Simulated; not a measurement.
This script for the program through its Python package starts 3 runs on SnS2, space group P6_3mc. What input does the engine get in each?

Script `sns2_xc.py`:
```python
"""Functional comparison for SnS2 (totals differ with the potentials too)."""

import dft as az
import numpy as np
from tabulate import tabulate

vectors = np.array([
    [3.675847, 0.0, 0.0],
    [-1.837923, 3.183377, 0.0],
    [0.0, 0.0, 12.338949],
])
structure = (
    az.Lattice.of(vectors)
    .atom("Sn", (1 / 3, 2 / 3, 0.62501))
    .atom("Sn", (2 / 3, 1 / 3, 0.12501))
    .atom("S", (2 / 3, 1 / 3, 0.743404))
    .atom("S", (1 / 3, 2 / 3, 0.243404))
    .atom("S", (0.0, 0.0, 0.006588))
    .atom("S", (0.0, 0.0, 0.506588))
)

calculation = (
    structure.calculation()
    .basis(470)  # plane waves up to this kinetic energy
    .kpoints(6, 6, 2)
    .occupations("Fixed")  # no smearing
    .band_table()
)

rows = []
for value in ["lda", "pbesol", "blyp"]:
    rep = calculation.functional(value).run().report
    rows.append((value, rep["free_energy_ev"] / len(rep["lattice"]["sites"]), rep["n_iterations"], rep["gap_by_band_count_ev"], rep["n_kpoints"]))

print(tabulate(rows, headers=["functional", "F/atom (eV)", "iterations", "gap by band count (eV)", "k-points"], floatfmt=".4f", tablefmt="simple"))
```

Run 1:
```yaml
crystal:
  lattice:
    - [3.675847, 0.0, 0.0]
    - [-1.837923, 3.183377, 0.0]
    - [0.0, 0.0, 12.338949]
  atoms:
    - { symbol: Sn, position: [0.3333333333333333, 0.6666666666666666, 0.62501] }
    - { symbol: Sn, position: [0.6666666666666666, 0.3333333333333333, 0.12501] }
    - { symbol: S, position: [0.6666666666666666, 0.3333333333333333, 0.743404] }
    - { symbol: S, position: [0.3333333333333333, 0.6666666666666666, 0.243404] }
    - { symbol: S, position: [0.0, 0.0, 0.006588] }
    - { symbol: S, position: [0.0, 0.0, 0.506588] }
basis:
  ecutwfc: 470.0
kpoints:
  mp_grid:
    grid: [6, 6, 2]
hamiltonian:
  xc: lda
scf:
  occupations:
    method: fixed
output:
  eigenvalues: true
```

Run 2, against run 1:
```diff
-  xc: lda
+  xc: pbesol
```

Run 3, against run 1:
```diff
-  xc: lda
+  xc: blyp
```

Output of `python sns2_xc.py`:
```text
functional      F/atom (eV)    iterations    gap by band count (eV)    k-points
------------  -------------  ------------  ------------------------  ----------
lda              -2539.9175             7                    1.2288          14
pbesol           -2573.6080             6                    1.3359          14
blyp             -2618.2146             7                    1.3900          14
```

Caveats:
- Semilocal gaps usually lie well under measured ones.
- This cell is a computed structure, which may not be the phase found in nature.
- Levels are Kohn-Sham eigenvalues on this mesh, without spin-orbit coupling.
- Total energies of different functionals can't be compared; pressures, moments and gaps at this one structure can.
- Run time: 14 s on 1 thread of Arm Neoverse V2, with other jobs on the host, peak memory 0.43 GiB.
